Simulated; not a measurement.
# Moving the pressure in PdTe

The cell as given:

The structure is hexagonal, space group P6_3/mmc (No. 194). Conventional cell: a = 4.152 Å, b = 4.152 Å, c = 5.672 Å, α = 90.00°, β = 90.00°, γ = 120.00°. Te (site symmetry -6m2) has 6 Pd at 2.79 Å as nearest neighbours. Pd (site symmetry -3m) is surrounded by 6 Te at 2.79 Å and 2 Pd at 2.84 Å.

Kept alike: task relaxation of cell and atoms; functional PBEsol; k mesh 7 × 7 × 5; occupations fermi-dirac, width 0.05 eV; no spin polarisation. Program: an electronic-structure code, all-electron LAPW, scalar-relativistic. The mesh is that of the run's cell of 4 atoms. No spin-orbit coupling.

| run | volume (Å³/atom) | first edge of the run's cell (Å) | third edge of the run's cell (Å) |
| --- | --- | --- | --- |
| A | 20.237 | 4.107 | 5.542 |
| B | 21.033 | 4.158 | 5.619 |
| C | 18.562 | 3.992 | 5.379 |
| D | 19.582 | 4.063 | 5.480 |

The relaxations keep at least the cell's symmetry (P6_3/mmc). Runs of this series that gave no sound value for these columns are left out. The runs follow the start's structure, whether or not it is the stable one at these pressures. P is the pressure aimed at, which the runs meet within some hundredths to tenths of a GPa.

The runs differ in the pressure alone: 0; 5; 10; 20 GPa. Which run is which?

Run A is 5 GPa; run B is 0 GPa; run C is 20 GPa; run D is 10 GPa. The volume falls from 21.033 to 18.562 Å³/atom between 0 and 20 GPa. The volume falls ever more slowly, since the solid stiffens under load. At the pressures aimed at, which the runs meet within some tenths of a GPa, the step from 0 to 5 GPa gives a mean bulk modulus near 130 GPa, the last step 187 GPa. The first edge of the run's cell falls from 4.158 to 3.992 Å between 0 and 20 GPa. The third edge of the run's cell falls from 5.619 to 5.379 Å between 0 and 20 GPa.

Timing: 4 timed runs behind this (PBEsol cell relaxation; inputs of 4 atoms) took 47 to 56 s of wall time each, on 2 threads of Arm Neoverse V2. Launch command: `dft run input.yaml --threads 2 --pin off --max-ram 8192MiB --backend cpu --events-out ev --progress --plain --runs-dir out`. The hosts were shared with other jobs. The program was a development build.
